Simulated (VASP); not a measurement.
# SiRu (Pm-3m) in VASP: further runs, part 5 of 5

VASP 6.6.1.

## Step 72: Equation of state, PBE, 12.03 Å³/atom

INCAR

```
  PREC = Accurate
  ENCUT = 400
  EDIFF = 1E-6
  ISMEAR = 1
  SIGMA = 0.15
  LREAL = False
  LASPH = True
  NELM = 100
  ALGO = Normal
  ISIF = 2
  LWAVE = False
  LCHARG = False
  GGA = PE
  ADDGRID = False
```

KPOINTS

```
Automatic mesh
0
Gamma
  12 12 12
```

POSCAR

```
SiRu
1.0
    2.8866662573      0.0000000000      0.0000000000
    0.0000000000      2.8866662573      0.0000000000
    0.0000000000      0.0000000000      2.8866662573
Ru Si
1 1
Direct
    0.0000000000      0.0000000000      0.0000000000
    0.5000000000      0.5000000000      0.5000000000
```

Potentials or basis: VASP PAW PBE potentials, release 64 (Ru_pv, Si).

Launch:

```sh
$ cat potpaw_PBE.64/Ru_pv/POTCAR potpaw_PBE.64/Si/POTCAR > POTCAR
$ mpirun -np 1 vasp_std > vasp.out
```

Run time: 11 s. Hardware: 1 thread of Intel Xeon 6975P-C (Granite Rapids), shared host; peak memory 0.13 GiB.

The run converged, but some of its settings lie outside the range that counts as converged, so its numbers aren't taken as properties of the crystal.

What came out:

* Free energy: -15.8476 eV
* Pressure: 14.0 GPa
* Band gap on the k mesh: none (metal or under the smearing width)

## Step 73: Equation of state, PBE, 12.77 Å³/atom

INCAR is that of step 72.

KPOINTS is that of step 72.

POSCAR

```
SiRu
1.0
    2.9449984634      0.0000000000      0.0000000000
    0.0000000000      2.9449984634      0.0000000000
    0.0000000000      0.0000000000      2.9449984634
Ru Si
1 1
Direct
    0.0000000000      0.0000000000      0.0000000000
    0.5000000000      0.5000000000      0.5000000000
```

Launch:

```sh
$ cat potpaw_PBE.64/Ru_pv/POTCAR potpaw_PBE.64/Si/POTCAR > POTCAR
$ mpirun -np 1 vasp_std > vasp.out
```

Wall time 10 s (1 thread of Intel Xeon 6975P-C (Granite Rapids), shared host); peak memory 0.14 GiB.

These settings aren't checked as converged: the numbers below hold their error.

Results:

```
Free energy            : -15.9016 eV
Pressure               : -2.6 GPa
Band gap on the k mesh : none (metal or under the smearing width)
```

## Step 74: Equation of state, PBE, 12.03 Å³/atom

INCAR: that of step 73 with these lines changed.

```diff
@@ -2,3 +2,3 @@
   ENCUT = 400
-  EDIFF = 1E-6
+  EDIFF = 1E-7
   ISMEAR = 1
@@ -13,2 +13,2 @@
   GGA = PE
-  ADDGRID = False
+  ADDGRID = True
```

KPOINTS is that of step 73.

POSCAR

```
SiRu
1.0
    2.8866662573      0.0000000000      0.0000000000
    0.0000000000      2.8866662573      0.0000000000
    0.0000000000      0.0000000000      2.8866662573
Ru Si
1 1
Direct
    0.0000000000      0.0000000000      0.0000000000
    0.5000000000      0.5000000000      0.5000000000
```

Launch:

```sh
$ cat potpaw_PBE.64/Ru_pv/POTCAR potpaw_PBE.64/Si/POTCAR > POTCAR
$ mpirun -np 1 vasp_std > vasp.out
```

It took 8.5 s on 1 thread of Intel Xeon 6975P-C (Granite Rapids), shared host; peak memory 0.17 GiB.

The run converged, but some of its settings lie outside the range that counts as converged, so its numbers aren't taken as properties of the crystal.

What came out:

| Item | Value |
| --- | --- |
| Free energy | -15.8476 eV |
| Pressure | 14.0 GPa |
| Band gap on the k mesh | none (metal or under the smearing width) |

## Step 75: Equation of state, PBE, 12.77 Å³/atom

INCAR is that of step 74.

KPOINTS is that of step 74.

POSCAR

```
SiRu
1.0
    2.9449984634      0.0000000000      0.0000000000
    0.0000000000      2.9449984634      0.0000000000
    0.0000000000      0.0000000000      2.9449984634
Ru Si
1 1
Direct
    0.0000000000      0.0000000000      0.0000000000
    0.5000000000      0.5000000000      0.5000000000
```

Potentials or basis: VASP PAW PBE potentials, release 64 (Ru_pv, Si).

Launch:

```sh
$ cat potpaw_PBE.64/Ru_pv/POTCAR potpaw_PBE.64/Si/POTCAR > POTCAR
$ mpirun -np 1 vasp_std > vasp.out
```

It took 10 s on 1 thread of Intel Xeon 6975P-C (Granite Rapids), shared host; peak memory 0.17 GiB.

These settings aren't checked as converged: the numbers below hold their error.

Results:

```
Free energy            : -15.9016 eV
Pressure               : -2.6 GPa
Band gap on the k mesh : none (metal or under the smearing width)
```

## Step 76: Equation of state, PBE, 12.03 Å³/atom

INCAR: that of step 75 with these lines changed.

```diff
@@ -6,3 +6,3 @@
   LREAL = False
-  LASPH = True
+  LASPH = False
   NELM = 100
@@ -13,2 +13,2 @@
   GGA = PE
-  ADDGRID = True
+  ADDGRID = False
```

KPOINTS is that of step 75.

POSCAR

```
SiRu
1.0
    2.8866662573      0.0000000000      0.0000000000
    0.0000000000      2.8866662573      0.0000000000
    0.0000000000      0.0000000000      2.8866662573
Ru Si
1 1
Direct
    0.0000000000      0.0000000000      0.0000000000
    0.5000000000      0.5000000000      0.5000000000
```

Launch:

```sh
$ cat potpaw_PBE.64/Ru_pv/POTCAR potpaw_PBE.64/Si/POTCAR > POTCAR
$ mpirun -np 1 vasp_std > vasp.out
```

Run time: 6.6 s. Hardware: 1 thread of Intel Xeon 6975P-C (Granite Rapids), shared host; peak memory 0.13 GiB.

These settings aren't checked as converged: the numbers below hold their error.

Results:

```
Free energy            : -15.8464 eV
Pressure               : 14.0 GPa
Band gap on the k mesh : none (metal or under the smearing width)
```

## Step 77: Equation of state, PBE, 12.77 Å³/atom

INCAR is that of step 76.

KPOINTS is that of step 76.

POSCAR

```
SiRu
1.0
    2.9449984634      0.0000000000      0.0000000000
    0.0000000000      2.9449984634      0.0000000000
    0.0000000000      0.0000000000      2.9449984634
Ru Si
1 1
Direct
    0.0000000000      0.0000000000      0.0000000000
    0.5000000000      0.5000000000      0.5000000000
```

Launch:

```sh
$ cat potpaw_PBE.64/Ru_pv/POTCAR potpaw_PBE.64/Si/POTCAR > POTCAR
$ mpirun -np 1 vasp_std > vasp.out
```

Run time: 6.5 s. Hardware: 1 thread of Intel Xeon 6975P-C (Granite Rapids), shared host; peak memory 0.13 GiB.

These settings aren't checked as converged: the numbers below hold their error.

Results:

```
Free energy            : -15.9005 eV
Pressure               : -2.6 GPa
Band gap on the k mesh : none (metal or under the smearing width)
```

## Step 78: Equation of state, PBE, 12.03 Å³/atom

INCAR

```
  PREC = Normal
  ENCUT = 400
  EDIFF = 1E-4
  ISMEAR = 1
  SIGMA = 0.15
  LREAL = Auto
  LASPH = True
  NELM = 100
  ALGO = Normal
  ISIF = 2
  LWAVE = False
  LCHARG = False
  GGA = PE
  ADDGRID = False
```

KPOINTS is that of step 77.

POSCAR

```
SiRu
1.0
    2.8866662573      0.0000000000      0.0000000000
    0.0000000000      2.8866662573      0.0000000000
    0.0000000000      0.0000000000      2.8866662573
Ru Si
1 1
Direct
    0.0000000000      0.0000000000      0.0000000000
    0.5000000000      0.5000000000      0.5000000000
```

Potentials or basis: VASP PAW PBE potentials, release 64 (Ru_pv, Si).

Launch:

```sh
$ cat potpaw_PBE.64/Ru_pv/POTCAR potpaw_PBE.64/Si/POTCAR > POTCAR
$ mpirun -np 1 vasp_std > vasp.out
```

It took 3.2 s on 1 thread of Intel Xeon 6975P-C (Granite Rapids), shared host; peak memory 0.12 GiB.

The run converged, but some of its settings lie outside the range that counts as converged, so its numbers aren't taken as properties of the crystal.

What came out:

```
Free energy            : -15.8498 eV
Pressure               : 14.1 GPa
Band gap on the k mesh : none (metal or under the smearing width)
```

## Step 79: Equation of state, PBE, 12.77 Å³/atom

INCAR is that of step 78.

KPOINTS is that of step 78.

POSCAR

```
SiRu
1.0
    2.9449984634      0.0000000000      0.0000000000
    0.0000000000      2.9449984634      0.0000000000
    0.0000000000      0.0000000000      2.9449984634
Ru Si
1 1
Direct
    0.0000000000      0.0000000000      0.0000000000
    0.5000000000      0.5000000000      0.5000000000
```

Launch:

```sh
$ cat potpaw_PBE.64/Ru_pv/POTCAR potpaw_PBE.64/Si/POTCAR > POTCAR
$ mpirun -np 1 vasp_std > vasp.out
```

It took 3.4 s on 1 thread of Intel Xeon 6975P-C (Granite Rapids), shared host; peak memory 0.11 GiB.

The run converged, but some of its settings lie outside the range that counts as converged, so its numbers aren't taken as properties of the crystal.

What came out:

* Free energy: -15.9039 eV
* Pressure: -2.2 GPa
* Band gap on the k mesh: none (metal or under the smearing width)

## Step 80: Equation of state, PBE, 12.03 Å³/atom

INCAR

```
  PREC = Accurate
  ENCUT = 300
  EDIFF = 1E-7
  ISMEAR = 1
  SIGMA = 0.15
  LREAL = False
  LASPH = True
  NELM = 100
  ALGO = Normal
  ISIF = 2
  LWAVE = False
  LCHARG = False
  GGA = PE
  ADDGRID = False
```

KPOINTS

```
Automatic mesh
0
Gamma
  14 14 14
```

POSCAR

```
SiRu
1.0
    2.8866662573      0.0000000000      0.0000000000
    0.0000000000      2.8866662573      0.0000000000
    0.0000000000      0.0000000000      2.8866662573
Ru Si
1 1
Direct
    0.0000000000      0.0000000000      0.0000000000
    0.5000000000      0.5000000000      0.5000000000
```

Launch:

```sh
$ cat potpaw_PBE.64/Ru_pv/POTCAR potpaw_PBE.64/Si/POTCAR > POTCAR
$ mpirun -np 1 vasp_std > vasp.out
```

Run time: 5 s. Hardware: 1 thread of Intel Xeon 6975P-C (Granite Rapids), shared host; peak memory 0.12 GiB.

These settings aren't checked as converged: the numbers below hold their error.

What came out:

* Free energy: -15.8394 eV
* Pressure: 13.9 GPa
* Band gap on the k mesh: none (metal or under the smearing width)

Caveat: the cutoff is under 1.25 times the usual one of these potentials, so pressure, stress and relaxed cells hold a basis-set (Pulay) error.

## Step 81: Equation of state, PBE, 12.77 Å³/atom

INCAR is that of step 80.

KPOINTS is that of step 80.

POSCAR

```
SiRu
1.0
    2.9449984634      0.0000000000      0.0000000000
    0.0000000000      2.9449984634      0.0000000000
    0.0000000000      0.0000000000      2.9449984634
Ru Si
1 1
Direct
    0.0000000000      0.0000000000      0.0000000000
    0.5000000000      0.5000000000      0.5000000000
```

Potentials or basis: VASP PAW PBE potentials, release 64 (Ru_pv, Si).

Launch:

```sh
$ cat potpaw_PBE.64/Ru_pv/POTCAR potpaw_PBE.64/Si/POTCAR > POTCAR
$ mpirun -np 1 vasp_std > vasp.out
```

Wall time 8 s (1 thread of Intel Xeon 6975P-C (Granite Rapids), shared host); peak memory 0.13 GiB.

These settings aren't checked as converged: the numbers below hold their error.

What came out:

| Item | Value |
| --- | --- |
| Free energy | -15.8953 eV |
| Pressure | -2.8 GPa |
| Band gap on the k mesh | none (metal or under the smearing width) |

Caveat: the cutoff is under 1.25 times the usual one of these potentials, so pressure, stress and relaxed cells hold a basis-set (Pulay) error.

## Step 82: Equation of state, PBE, 12.03 Å³/atom

INCAR: that of step 81 with these lines changed.

```diff
@@ -1,3 +1,3 @@
   PREC = Accurate
-  ENCUT = 300
+  ENCUT = 600
   EDIFF = 1E-7
```

KPOINTS

```
Automatic mesh
0
Gamma
  10 10 10
```

POSCAR

```
SiRu
1.0
    2.8866662573      0.0000000000      0.0000000000
    0.0000000000      2.8866662573      0.0000000000
    0.0000000000      0.0000000000      2.8866662573
Ru Si
1 1
Direct
    0.0000000000      0.0000000000      0.0000000000
    0.5000000000      0.5000000000      0.5000000000
```

Launch:

```sh
$ cat potpaw_PBE.64/Ru_pv/POTCAR potpaw_PBE.64/Si/POTCAR > POTCAR
$ mpirun -np 1 vasp_std > vasp.out
```

Wall time 7.7 s (1 thread of Intel Xeon 6975P-C (Granite Rapids), shared host); peak memory 0.15 GiB.

The run converged, but some of its settings lie outside the range that counts as converged, so its numbers aren't taken as properties of the crystal.

What came out:

```
Free energy            : -15.8632 eV
Pressure               : 14.6 GPa
Band gap on the k mesh : none (metal or under the smearing width)
```

## Step 83: Equation of state, PBE, 12.77 Å³/atom

INCAR is that of step 82.

KPOINTS is that of step 82.

POSCAR

```
SiRu
1.0
    2.9449984634      0.0000000000      0.0000000000
    0.0000000000      2.9449984634      0.0000000000
    0.0000000000      0.0000000000      2.9449984634
Ru Si
1 1
Direct
    0.0000000000      0.0000000000      0.0000000000
    0.5000000000      0.5000000000      0.5000000000
```

Launch:

```sh
$ cat potpaw_PBE.64/Ru_pv/POTCAR potpaw_PBE.64/Si/POTCAR > POTCAR
$ mpirun -np 1 vasp_std > vasp.out
```

Run time: 6.4 s. Hardware: 1 thread of Intel Xeon 6975P-C (Granite Rapids), shared host; peak memory 0.15 GiB.

The run converged, but some of its settings lie outside the range that counts as converged, so its numbers aren't taken as properties of the crystal.

What came out:

```yaml
Free_energy: -15.9180 eV
Pressure: -2.1 GPa
Band_gap_on_the_k_mesh: none (metal or under the smearing width)
```

## Step 84: Equation of state, PBE, 12.03 Å³/atom

INCAR: that of step 83 with these lines changed.

```diff
@@ -1,3 +1,3 @@
   PREC = Accurate
-  ENCUT = 600
+  ENCUT = 250
   EDIFF = 1E-7
```

KPOINTS

```
Automatic mesh
0
Gamma
  16 16 16
```

POSCAR

```
SiRu
1.0
    2.8866662573      0.0000000000      0.0000000000
    0.0000000000      2.8866662573      0.0000000000
    0.0000000000      0.0000000000      2.8866662573
Ru Si
1 1
Direct
    0.0000000000      0.0000000000      0.0000000000
    0.5000000000      0.5000000000      0.5000000000
```

Potentials or basis: VASP PAW PBE potentials, release 64 (Ru_pv, Si).

Launch:

```sh
$ cat potpaw_PBE.64/Ru_pv/POTCAR potpaw_PBE.64/Si/POTCAR > POTCAR
$ mpirun -np 1 vasp_std > vasp.out
```

Run time: 5.5 s. Hardware: 1 thread of Intel Xeon 6975P-C (Granite Rapids), shared host; peak memory 0.13 GiB.

These settings aren't checked as converged: the numbers below hold their error.

Results:

| Quantity | Value |
| --- | --- |
| Free energy | -15.8080 eV |
| Band gap on the k mesh | none (metal or under the smearing width) |

Caveat: the cutoff is under 1.25 times the usual one of these potentials, so pressure, stress and relaxed cells hold a basis-set (Pulay) error.

## Step 85: Equation of state, PBE, 12.77 Å³/atom

INCAR is that of step 84.

KPOINTS is that of step 84.

POSCAR

```
SiRu
1.0
    2.9449984634      0.0000000000      0.0000000000
    0.0000000000      2.9449984634      0.0000000000
    0.0000000000      0.0000000000      2.9449984634
Ru Si
1 1
Direct
    0.0000000000      0.0000000000      0.0000000000
    0.5000000000      0.5000000000      0.5000000000
```

Launch:

```sh
$ cat potpaw_PBE.64/Ru_pv/POTCAR potpaw_PBE.64/Si/POTCAR > POTCAR
$ mpirun -np 1 vasp_std > vasp.out
```

Wall time 5.2 s (1 thread of Intel Xeon 6975P-C (Granite Rapids), shared host); peak memory 0.13 GiB.

The run converged, but some of its settings lie outside the range that counts as converged, so its numbers aren't taken as properties of the crystal.

What came out:

| Property | Result |
| --- | --- |
| Free energy | -15.8675 eV |
| Band gap on the k mesh | none (metal or under the smearing width) |

Caveat: the cutoff is under 1.25 times the usual one of these potentials, so pressure, stress and relaxed cells hold a basis-set (Pulay) error.

## Step 86: Equation of state, PBE, 12.03 Å³/atom

INCAR: that of step 85 with these lines changed.

```diff
@@ -1,3 +1,3 @@
   PREC = Accurate
-  ENCUT = 250
+  ENCUT = 350
   EDIFF = 1E-7
```

KPOINTS

```
Automatic mesh
0
Gamma
  14 14 14
```

POSCAR

```
SiRu
1.0
    2.8866662573      0.0000000000      0.0000000000
    0.0000000000      2.8866662573      0.0000000000
    0.0000000000      0.0000000000      2.8866662573
Ru Si
1 1
Direct
    0.0000000000      0.0000000000      0.0000000000
    0.5000000000      0.5000000000      0.5000000000
```

Launch:

```sh
$ cat potpaw_PBE.64/Ru_pv/POTCAR potpaw_PBE.64/Si/POTCAR > POTCAR
$ mpirun -np 1 vasp_std > vasp.out
```

Run time: 8.1 s. Hardware: 1 thread of Intel Xeon 6975P-C (Granite Rapids), shared host; peak memory 0.13 GiB.

The run converged, but some of its settings lie outside the range that counts as converged, so its numbers aren't taken as properties of the crystal.

Results:

```yaml
Free_energy: -15.8471 eV
Pressure: 13.4 GPa
Band_gap_on_the_k_mesh: none (metal or under the smearing width)
```

## Step 87: Band structure, PBE

INCAR

```
SYSTEM = SiRu
PREC = Accurate
ENCUT = 520
EDIFF = 1E-7
ISMEAR = -1
SIGMA = 0.05
LREAL = .FALSE.
LASPH = .TRUE.
NELM = 60
ALGO = Fast
ISIF = 2
LWAVE = .FALSE.
LCHARG = .FALSE.
LMAXMIX = 4
GGA = PE
```

KPOINTS

```
Automatic mesh
0
G
  7 7 7
  0 0 0
```

POSCAR

```
SiRu
1.0
    2.9161240700      0.0000000000      0.0000000000
    0.0000000000      2.9161240700      0.0000000000
    0.0000000000      0.0000000000      2.9161240700
Ru Si
1 1
Direct
    0.0000000000      0.0000000000      0.0000000000
    0.5000000000      0.5000000000      0.5000000000
```

KPOINTS_OPT

```
path GXMGRX,MR
15
line-mode
reciprocal
 0.0000000000  0.0000000000  0.0000000000  G
 0.0000000000  0.5000000000  0.0000000000  X

 0.0000000000  0.5000000000  0.0000000000  X
 0.5000000000  0.5000000000  0.0000000000  M

 0.5000000000  0.5000000000  0.0000000000  M
 0.0000000000  0.0000000000  0.0000000000  G

 0.0000000000  0.0000000000  0.0000000000  G
 0.5000000000  0.5000000000  0.5000000000  R

 0.5000000000  0.5000000000  0.5000000000  R
 0.0000000000  0.5000000000  0.0000000000  X

 0.5000000000  0.5000000000  0.0000000000  M
 0.5000000000  0.5000000000  0.5000000000  R
```

Potentials or basis: VASP PAW PBE potentials, release 64 (Ru_pv, Si).

Launch:

```sh
$ cat potpaw_PBE.64/Ru_pv/POTCAR potpaw_PBE.64/Si/POTCAR > POTCAR
$ mpirun -np 1 vasp_std > vasp.out
```

Wall time 7.8 s (1 thread of Intel Xeon 6975P-C (Granite Rapids), shared host); peak memory 0.14 GiB.

Results (log left out):

| Quantity | Value |
| --- | --- |
| Free energy | -15.8621 eV |
| Pressure | 6.8 GPa |
| Band gap along the path | none (metal or under the smearing width) |

Levels at the corners of the path, in eV from the Fermi level:
```tsv
point	band 5	band 6	band 7	band 8	band 9	band 10	band 11	band 12	band 13
Γ	-5.01	-5.01	-0.78	-0.78	-0.78	2.81	2.81	2.81	9.57
X	-8.17	-4.03	-3.21	-3.21	-0.44	1.31	5.58	9.06	9.06
X	-8.17	-4.03	-3.21	-3.21	-0.44	1.31	5.58	9.06	9.06
M	-4.41	-4.10	-4.10	-2.36	-2.36	0.80	3.45	4.60	6.14
M	-4.41	-4.10	-4.10	-2.36	-2.36	0.80	3.45	4.60	6.14
Γ	-5.01	-5.01	-0.78	-0.78	-0.78	2.81	2.81	2.81	9.57
Γ	-5.01	-5.01	-0.78	-0.78	-0.78	2.81	2.81	2.81	9.57
R	-6.98	-6.98	-3.04	0.91	0.91	2.95	2.95	2.95	6.59
R	-6.98	-6.98	-3.04	0.91	0.91	2.95	2.95	2.95	6.59
X	-8.17	-4.03	-3.21	-3.21	-0.44	1.31	5.58	9.06	9.06
M	-4.41	-4.10	-4.10	-2.36	-2.36	0.80	3.45	4.60	6.14
R	-6.98	-6.98	-3.04	0.91	0.91	2.95	2.95	2.95	6.59
```

## Step 88: For comparison

An earlier run on the cell as given: functional PBE; potentials or basis VASP PAW PBE potentials, release 64 (Ru_pv, Si); cutoff 520 eV; k mesh 9 × 9 × 9; occupations fermi-dirac, width 0.05 eV; no spin polarisation.

- Pressure: 5.7 GPa
- Band gap on the k mesh: none (metal or under the smearing width)
